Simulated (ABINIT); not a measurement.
Input of an ABINIT 10.8.3 (patched build) run:

Contents of run.abi:

```
ndtset 2

pp_dirpath "./"
pseudos "Pt.GGA_PBE-JTH.xml, S.GGA_PBE-JTH.xml"

acell 3.49446173 3.49446173 6.11629389 Angstrom
rprim
     1.0000000000     0.0000000000     0.0000000000
     0.0000000000     1.0000000000     0.0000000000
     0.0000000000     0.0000000000     1.0000000000
ntypat 2
znucl 78 16
natom 4
typat 1 1 2 2
xred
     0.0000000000     0.5000000000     0.0000000000
     0.5000000000     0.0000000000     0.5000000000
     0.0000000000     0.0000000000     0.2500000000
     0.0000000000     0.0000000000     0.7500000000

ecut 544.227725 eV
pawecutdg 40.0
pawxcdev 0

ixc 11

occopt 3
tsmear 0.00183747

nstep 100

iomode 3
prtwf 0
prteig 0
prtebands 0
enunit 1
prtden1 1

kptopt1 1
ngkpt1 8 8 5
nshiftk1 1
shiftk1 0.0 0.0 0.0
nband1 20
tolvrs1 1.0e-9

iscf2 -2
getden2 1
nband2 26
nbdbuf2 4
tolwfr2 1.0e-11
kptopt2 -7
ndivsm2 5
prteig2 1
kptbounds2
     0.0000000000     0.0000000000     0.0000000000
     0.0000000000     0.5000000000     0.0000000000
     0.5000000000     0.5000000000     0.0000000000
     0.0000000000     0.0000000000     0.0000000000
     0.0000000000     0.0000000000     0.5000000000
     0.0000000000     0.5000000000     0.5000000000
     0.5000000000     0.5000000000     0.5000000000
     0.0000000000     0.0000000000     0.5000000000
```

Potentials or basis: JTH PAW PBE v2.0.

Run with:

```console
$ abinit run.abi > log 2>&1
```

(1) Estimate the pressure.

(2) Estimate the band gap on the k mesh.

Answers

(1) 3.6 GPa.

(2) 0.33 eV, direct.

Caveat: spin-orbit coupling is left out, which moves the levels of the heavy elements; the atomic spheres overlap.

Run time: the PBE band structure behind this (4 atoms in its input) took 2.1 min on one thread of Intel Xeon 6975P-C (Granite Rapids). The host was shared with other jobs, which can slow a run.
